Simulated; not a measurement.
# CuF2 (P2_1/c): magnetic orders compared, part 2 of 3

Which of a few magnetic orders of CuF2 (P2_1/c) is lowest at one geometry?

DFT PBE+U (U_eff = 4 eV on Cu 3d), scalar-relativistic, plane waves, PAW. The steps go on from the part before. The runs add the D3(BJ) dispersion term to the functional named.

### 5 Antiferromagnetic, propagation vector (1/2, 0, 0)

Input file input.yaml:

```yaml
crystal:
  lattice:
    - [2.7703348001, 0.0, -4.5854784222]
    - [0.0, 4.543206285, 0.0]
    - [4.0070111807, 0.0, 4.6933271616]
  atoms:
    - { symbol: Cu, position: [0.0, 0.0, 0.0], spin: 1.0 }
    - { symbol: Cu, position: [-0.5, 0.5, 0.0], spin: -1.0 }
    - { symbol: F, position: [-0.1624969057, 0.3037419879, 0.1280729115] }
    - { symbol: F, position: [0.1624969057, 0.8037419879, 0.3719270885] }
    - { symbol: F, position: [-0.3375030943, 0.6962580121, 0.3719270885] }
    - { symbol: F, position: [-0.6624969057, 0.1962580121, 0.1280729115] }
    - { symbol: Cu, position: [0.5, 0.0, 0.5], spin: -1.0 }
    - { symbol: Cu, position: [0.0, 0.5, 0.5], spin: 1.0 }
    - { symbol: F, position: [0.3375030943, 0.3037419879, 0.6280729115] }
    - { symbol: F, position: [0.6624969057, 0.8037419879, 0.8719270885] }
    - { symbol: F, position: [0.1624969057, 0.6962580121, 0.8719270885] }
    - { symbol: F, position: [-0.1624969057, 0.1962580121, 0.6280729115] }
basis:
  ecutwfc: 420
  ecutrho_ratio: 4
kpoints:
  mp_grid: { grid: [4, 4, 4] }
hamiltonian:
  xc: pbe
  hubbard: { sites: [{ species: Cu, l: d, u_eff: 4.0 }] }
  dispersion: d3bj
scf:
  occupations: { method: gaussian, width: 0.05 }
  lower_state_search: "off"
output:
  forces: true
  stress: true
  eigenvalues: true
  populations: true
  hubbard: { sites: [{ species: Cu, l: d }] }
magnetization:
  spin_polarized: true
checkpoint:
  read: start.run
  write: ck
  compress: false
  write_wavefunctions: false
  write_every: 100000
```

It reads its starting density from start.run, saved by an earlier run on this cell.

Started as:

```
dft run input.yaml --threads 8 --pin off --max-ram 22528MiB --backend cpu --events-out ev --progress --plain --runs-dir out
```

Output:

```text
Warning: RAYON_NUM_THREADS=8 ignored (pool sized by the plan → 8); use --threads N
Cu: projections on atomic orbitals take those of the free atom [Ne] 3s2 3p6 3d10 4s1, of charge +0.00 (hamiltonian.pseudopotentials.projection_atoms); the dataset's partial waves leave at most 2.0e-6 of an orbital's norm unspanned inside its sphere
F: projections on atomic orbitals take those of the free atom [He] 2s2 2p5, of charge +0.00 (hamiltonian.pseudopotentials.projection_atoms); the dataset's partial waves leave at most 1.6e-8 of an orbital's norm unspanned inside its sphere
Engine: dft, aarch64-unknown-linux-gnu
Pseudopotentials: kind: paw
Pseudopotential: Cu, paw, valence charge 19, recommended cutoff 420 eV (normal), Cu.paw
Pseudopotential: F, paw, valence charge 7, recommended cutoff 420 eV (normal), F.paw
Functional definition: PBE
  parameter kappa = 0.804
  parameter beta = 0.06672455060314922
  exchange = pbe_x(kappa = kappa, mu = beta*pi^2/3)
  correlation = pbe_c(beta = beta)
Crystal: 12 atoms, lattice volume = 142.548 Å³
Basis set: ecut = 420 eV, 2777 PW (Γ), exchange–correlation on 72×64×90 points (8 copies of the dense FFT grid, shifted against one another)
Bands: 82, of which v1, the nominal top of the filled ones, is band 66 counted from 1 (65 counted from 0)
Symmetry: 4 space group operations
Space group: P21/c (ITA 14), of the structure as read, at distance tolerance 5.2e-5 Å
Magnetic group: BNS 14.80 (UNI 87), of the structure as read, at distance tolerance 5.2e-5 Å
k-points: 30 of 64
Non-local potential: Cu, projectors of the file, l = 0: 3, l = 1: 2, l = 2: 3, l = 3: 1
Non-local potential: F, projectors of the file, l = 0: 2, l = 1: 2, l = 2: 1
PAW form: soft (Blöchl's): semilocal exchange-correlation on the pseudo side does not see the compensation charge
PAW one-centre angular grid: Cu, 590 points (default); XC on 64 Gauss nodes
PAW one-centre angular grid: F, 110 points (default); XC on 64 Gauss nodes
Initial density: read from a saved state, or passed on in memory by an earlier SCF of this step, an earlier step, the calling program or the single point that the run made first
Stability of the state it starts from, as read at its close in the collinear treatment: not read negative (Ritz values of 1 − χ₀K, real part plus size of imaginary part, from 0.35 to 0.95, by its mixing steps under the symmetry group of the SCF that read it); its run was given moments
Starting moments: Σ|m| = 4 μB on 4 of 12 sites; this step starts from the density that it was given
Initial wavefunctions: pseudopotential atomic-orbital guess
Functional: x = pbe(κ = 0.804, μ = 0.2195149727645171), c = pbe(β = 0.06672455060314922)
the translation (0.5, 0, 0.5) carries every atom to within crystal.symmetry.tolerance of an atom of its element with the starting moment reversed, but both spin channels are solved: the run starts from a saved state that isn't shown to keep it, or this solve from the single point that its walk made first
iter 1 solved again at ethr=2.52e-7 eV; its pass at ethr=3.10e-3 eV (dr2=3.33e-4 eV) is discarded
SCF iter   1: F=—  HF=-32962.977845 eV  |F-HF|=—  |Δ(HF+E_count)|=         —  Δρ=1.00e-5 (↑1.00e-5 ↓9.47e-6)  dr2=2.15e-7  dr2_m=1.93e-8  M=0.000 μB ∫|m|=3.687 μB  β_m=0.30  ethr=2.52e-7  ⟨swp⟩=3.0  Hψ=30327  notcnv=0
eigensolver tolerance schedule: the retry pair's looser diagonalisation over-reported the residual by 1547.95 of it (diagonalisation noise at 0.14 of the residual, at the tolerance the schedule requests for it); recorded, not acted on — ethr = c·dr2/N_el stays at c = 1.0e-1
preconditioner: auto → Resta (q_TF=auto, 2.694 Å⁻¹)  ε∞=4.7  [insulator: Δε(μ)=2.252 eV  Ē_g=16.074 eV  σ=0.050 eV  W_gap=1.00  n_scr=42 (ndim 8)  ℏωp=31.1 eV  f_vac=0.184  D(μ)=0.00/eV (n_scr^D=0)  ε∞_Penn≈4.7]
spin=Collinear: Resta preconditioning applied to the charge; magnetization (m = ρ↑ − ρ↓) channel mixes plain (no charge-response kernel on spin).
SCF iter   2: F=—  HF=-32962.977845 eV  |F-HF|=—  |Δ(HF+E_count)|=   1.43e-7  Δρ=6.48e-6 (↑6.47e-6 ↓6.48e-6)  dr2=5.22e-8  dr2_m=1.05e-8  M=0.000 μB ∫|m|=3.687 μB  β_m=0.49  ethr=7.58e-11  ⟨swp⟩=4.4  Hψ=20433  notcnv=0
SCF iter   3: F=-32962.977845 eV  HF=-32962.977845 eV  |F-HF|=3.02e-8  |Δ(HF+E_count)|=   1.65e-7  Δρ=3.21e-6 (↑3.21e-6 ↓3.20e-6)  dr2=1.28e-8  dr2_m=4.42e-9  M=0.000 μB ∫|m|=3.687 μB  ethr=3.95e-11  ⟨swp⟩=2.3  Hψ=15130  notcnv=0
SCF 1 converged in 3 iterations: F = -32962.977845 eV  dr2 = 1.28e-8
SCF converged after 3 iterations
Magnetization: 0.0000 μB (66.0000 up, 66.0000 down)
Absolute magnetization: 3.6416 μB (∫|ρ↑−ρ↓|, with the PAW one-centre terms)
Spin contamination: 1.9131 ħ² per cell (⟨S²⟩ above its minimum at these occupations)
Per-site moments (μB) at R_I (Å): [(0.7459917629557672, 0.7956611089776904), (-0.7459901318082927, 0.7956611089776903), (-0.0011510669003391117, 0.7956611089776905), (-0.0011510669003392201, 0.7956611089776905), (0.0011502509054884193, 0.7956611089776905), (0.001150250905488456, 0.7956611089776905), (-0.7459901318082923, 0.7956611089776905), (0.7459917629557667, 0.7956611089776904), (0.00115025090548849, 0.7956611089776906), (0.0011502509054884685, 0.7956611089776903), (-0.0011510669003391807, 0.7956611089776904), (-0.001151066900339092, 0.7956611089776904)]
Free energy (F): -32962.977845 eV
Harris-Foulkes:  -32962.977845 eV  (|F-HF|=3.02e-8)
Internal energy: -32962.977845 eV  (E = F + TS)
E sigma→0 (E₀):  -32962.977845 eV
Fermi energy:    5.511632 eV
--- Per-component energies (eV) ---
  E_band       = -2517.696355
  E_kinetic    = 2823.374703
  E_local      = -25509.808133  (includes V_loc(G=0)·N_el)
  E_nonlocal   = 2148.387965
  E_hartree    = 10833.503848
  E_xc         = -984.280114
  E_vxc        = -1263.791165  (∫ρ·V_xc dr)
  E_hubbard    = 1.964587  (on-site DFT+U / exact-exchange correction)
  E_vhub       = -69.718936  (the Hubbard potential's part of the band-sum identity)
  E_paw        = -8245.662419  (= ΣΔE_a)
  E_vpaw       = -2313.160823  (= ΣTr[D̂ρ^β])
  E_aug_tail   = 0.017965  (compensation charges beyond the density's cutoff)
  E_ewald      = -14028.780817
  E_disp       = -1.695431  (pairwise vdW)
  E_smearing   = -0.000000  (= −TS)
  E_closure    = 0.000000  (closes the sum)
  Σ components = -32962.977845   (vs F -32962.977845, Δ=0.00e0)
--- Forces (eV/Å), atoms counted from 1 ---
  atom   1  Cu     0.00000000     0.00000000     0.00000000
  atom   2  Cu     0.00000000     0.00000000     0.00000000
  atom   3  F     -0.05655687    -0.01507038    -0.01812978
  atom   4  F      0.05655687    -0.01507038     0.01812978
  atom   5  F      0.05655625     0.01507136     0.01812952
  atom   6  F     -0.05655625     0.01507136    -0.01812952
  atom   7  Cu     0.00000000     0.00000000    -0.00000000
  atom   8  Cu     0.00000000     0.00000000     0.00000000
  atom   9  F     -0.05655625    -0.01507136    -0.01812952
  atom  10  F      0.05655625    -0.01507136     0.01812952
  atom  11  F      0.05655687     0.01507038     0.01812978
  atom  12  F     -0.05655687     0.01507038    -0.01812978
  max |Σ_I F_I| component: 6.94e-18 eV/Å
--- Stress (GPa, compression-positive) ---
       -0.358969       0.000000      -0.008127
        0.000000      -0.181362      -0.000000
       -0.007990      -0.000000      -0.078747
  P = ⅓ Tr σ = -0.2064 GPa (-2.064 kbar)
--- Band table (eV; the first three rows and the last of 60) ---
  k-point 0 ↑: bands = ["-107.1730", "-107.1728", "-106.1600", "-106.1598", "-65.0799", "-65.0799", "-65.0061", "-65.0061", "-63.7580", "-63.7580", "-63.7385", "-63.7384", "-63.4591", "-63.4590", "-63.1123", "-63.1121", "-17.2756", "-16.8603", "-16.7071", "-16.6462", "-16.5482", "-16.5195", "-16.5011", "-16.5000", "-1.5483", "-1.4405", "-1.1816", "-0.9401", "-0.4081", "-0.1462", "-0.0945", "0.0210", "0.3224", "0.4341", "0.5454", "0.7898", "0.8278", "1.1629", "1.2144", "1.2877", "1.2882", "1.5294", "1.6528", "1.6716", "1.6873", "1.7580", "1.8102", "2.0118", "2.0561", "2.1438", "2.3173", "2.4690", "2.6350", "2.7132", "2.9464", "2.9525", "2.9866", "3.0069", "3.0070", "3.3143", "3.3828", "3.4754", "3.5245", "4.1827", "4.3029", "4.3861", "6.9816", "6.9986", "8.8895", "13.3130", "14.2878", "14.5059", "14.5337", "14.7123", "15.0701", "15.4000", "17.7947", "18.4785", "19.1332", "19.2324", "19.4820", "19.5392"]
[... 3 lines left out ...]
Occupation matrices written to <dir>
--- Löwdin populations: 12 sites ---
  site symbol       q [e]    m [muB]
     0     Cu     17.6391     0.7170
     1     Cu     17.6391    -0.7170
     2      F      7.6135     0.0000
     3      F      7.6135     0.0000
     4      F      7.6135    -0.0000
     5      F      7.6135    -0.0000
     6     Cu     17.6391    -0.7170
     7     Cu     17.6391     0.7170
     8      F      7.6135    -0.0000
     9      F      7.6135    -0.0000
    10      F      7.6135     0.0000
    11      F      7.6135     0.0000
  spilling = 0.004058 (of n_electrons = 132.000000)
--- Occupation matrices: 4 shells (run DFT+U table (all-electron-ortho-atomic); ε = 1.24e-2) ---
  Cu0 d_3D: site group Ci (-1)
  Cu0 d_3D up     Tr n = 4.9665  λ = 0.989 0.990 0.995 0.996 0.997  [5× z2 0.20 Ag(1.00)]
  Cu0 d_3D dn     Tr n = 4.2395  λ = 0.260 0.989 0.996 0.997 0.998  [yz 0.54 Ag(1.00) | 4× z2 0.24 Ag(1.00)]
  Cu1 d_3D: site group Ci (-1)
  Cu1 d_3D up     Tr n = 4.2395  λ = 0.260 0.989 0.996 0.997 0.998  [yz 0.54 Ag(1.00) | 4× z2 0.24 Ag(1.00)]
  Cu1 d_3D dn     Tr n = 4.9665  λ = 0.989 0.990 0.995 0.996 0.997  [5× z2 0.20 Ag(1.00)]
  Cu6 d_3D: site group Ci (-1)
  Cu6 d_3D up     Tr n = 4.2395  λ = 0.260 0.989 0.996 0.997 0.998  [yz 0.54 Ag(1.00) | 4× z2 0.24 Ag(1.00)]
  Cu6 d_3D dn     Tr n = 4.9665  λ = 0.989 0.990 0.995 0.996 0.997  [5× z2 0.20 Ag(1.00)]
  Cu7 d_3D: site group Ci (-1)
  Cu7 d_3D up     Tr n = 4.9665  λ = 0.989 0.990 0.995 0.996 0.997  [5× z2 0.20 Ag(1.00)]
  Cu7 d_3D dn     Tr n = 4.2395  λ = 0.260 0.989 0.996 0.997 0.998  [yz 0.54 Ag(1.00) | 4× z2 0.24 Ag(1.00)]
  Tr n, λ and their labels are of the run-group-symmetrised matrices; stabiliser: 8 of 16 elements of G0×{1,Θ} (closed), max defect 2.3e-6 at τ = 2.6e-3
```

It took 5.9 s on 8 threads of Arm Neoverse V2, shared host; peak memory 1.2 GiB.

In short: volume 11.879 Å³/atom, pressure -0.21 GPa, mesh gap 2.25 eV, moments in the atoms' spheres Cu 0.75, -0.75 μB.

In this order, neighbours among magnetic atoms: 0 of 6 parallel, 4 of 4 parallel (shell by shell, nearest first).

### 6 Comparison

Orders of one name are numbered as they were run above.

| order | above the lowest (meV/atom) | largest moment (μB) | pressure (GPa) | gap on the mesh (eV) | order kept |
| --- | --- | --- | --- | --- | --- |
| ferromagnetic | 8.9 | 0.77 | 0.1 | 1.65 | yes |
| antiferromagnetic, in the cell as typed | 1.0 | 0.75 | -0.2 | 2.06 | yes |
| antiferromagnetic, propagation vector (1/2, 0, 0) | 0.0 | 0.75 | -0.2 | 2.25 | yes |

The first row is the run of the earlier session that started with parallel moments (-2746.9060 eV/atom).

The work goes on in this order: antiferromagnetic, propagation vector (1/2, 0, 0), the lowest.

(Part 2 of 3 ends here.)
